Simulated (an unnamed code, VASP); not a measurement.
One calculation of BaO, two programs

```
Ba O
1.0
     3.84438    0.00000    0.00000
    -1.92219    3.32933    0.00000
     0.00000    0.00000    6.69839
Ba O
2 2
Direct
  0.33333 0.66667 0.25000
  0.66667 0.33333 0.75000
  0.00000 0.00000 0.50000
  0.00000 0.00000 0.00000
```

Change from the starting cell: mode 10 frozen in at +0.000 Å, equal normal strain along x, y and z +0.0083.

Alike in both runs: task single point; functional PBE; k mesh 9 × 9 × 4; occupations gaussian, width 0.05 eV; no spin polarisation.

|  | VASP | unnamed code |
| --- | --- | --- |
| version | VASP 6.6.1 | unnamed code |
| potentials or method | VASP PAW PBE potentials, release 64 (Ba_sv, O) | scalar-relativistic, plane waves, PAW |
| plane-wave cutoff (eV) | 520 | 520 |
| valence electrons in the cell | 32 | 32 |

The unnamed code gave:

```
gap on the k mesh at the Fermi level (eV)       : 2.54
least direct gap on the mesh (eV)               : 2.61
pressure (GPa)                                  : -1.6
largest component of the traceless stress (GPa) : 0.15
```

**Question.** What did VASP give for the same quantities?

**Answer.** gap on the k mesh at the Fermi level (eV): 2.41; least direct gap on the mesh (eV): 2.51; pressure (GPa): 0.0; largest component of the traceless stress (GPa): 0.21.

Caveats: spin-orbit coupling is left out, which moves the levels of the heavy elements; an odd mesh through Γ misses points on the zone boundary, where band edges often lie.

Cost of the runs:

- unnamed code: 2.6 s of wall time on 1 thread of an Intel Xeon 6975P-C (Granite Rapids), started by `dft run input.yaml --threads 1 --pin off --max-ram 2048MiB --backend cpu --events-out ev --progress --plain --runs-dir out`.

Each run was timed once on a shared host, so it is rough. A run may also have computed things that aren't shown. The unnamed code was a development build. These times show the scale of the cost.
